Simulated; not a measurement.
## SrBiBrO2: reading a single point

```
Bi O Br Sr
1.0
     5.79586    0.00000    0.00000
     2.89793   -6.44372    0.00000
     0.00000    0.00000   -5.67367
Bi O Br Sr
2 4 2 2
Direct
  0.07960 0.84080 0.75000
  0.92040 0.15920 0.25000
  0.24700 0.00000 0.00000
  0.75300 0.00000 0.50000
  0.75300 0.00000 0.00000
  0.24700 0.00000 0.50000
  0.74560 0.50880 0.75000
  0.25440 0.49120 0.25000
  0.39430 0.21140 0.75000
  0.60570 0.78860 0.25000
```

Level: PBEsol, no spin polarisation; 420 eV; 5×5×5 Γ-centred mesh; gaussian occupations (width 0.168 eV); the program, fixed geometry.

Task: Which orbitals make up the band edges?

Result: Within 0.7 eV of the edges, the states project mainly on O p (78 %) below the gap and on Bi p (50 %) and O p (16 %) above it.

Task: Metal or insulator? Give the gap.

Result: The gap is 3.00 eV, indirect (the least direct gap found is 3.24 eV). A semilocal functional usually gives too small a gap.

Task: Where is the largest force?

Result: The largest is on O4 (and as large on other atoms): 1.08 eV/Å, components (1.08, 0.00, 0.00). It makes 51° with the line to a nearest neighbour, Bi1 at 2.26 Å.

Task: What is the formation energy?

Result: -1.97 eV an atom against the elements' usual phases (free molecules for gases, crystals otherwise, with no correction for O₂ or N₂), so it is bound against them; other compounds may still compete. Relaxing would lower it.

Task: How is the charge shared?

Result: Bader charges in e: Sr +1.57, Bi +1.65, Br -0.77, O -1.23. In the mean Bi gives up most and O takes most.

Origin: a database entry at a rescaled volume. Caveats: no spin-orbit coupling, which can shift this gap by tenths of an eV; wide smearing.

Timing: the run behind this (10 atoms in its input) needed 97 s on one thread (processor not recorded). The program was a development build.
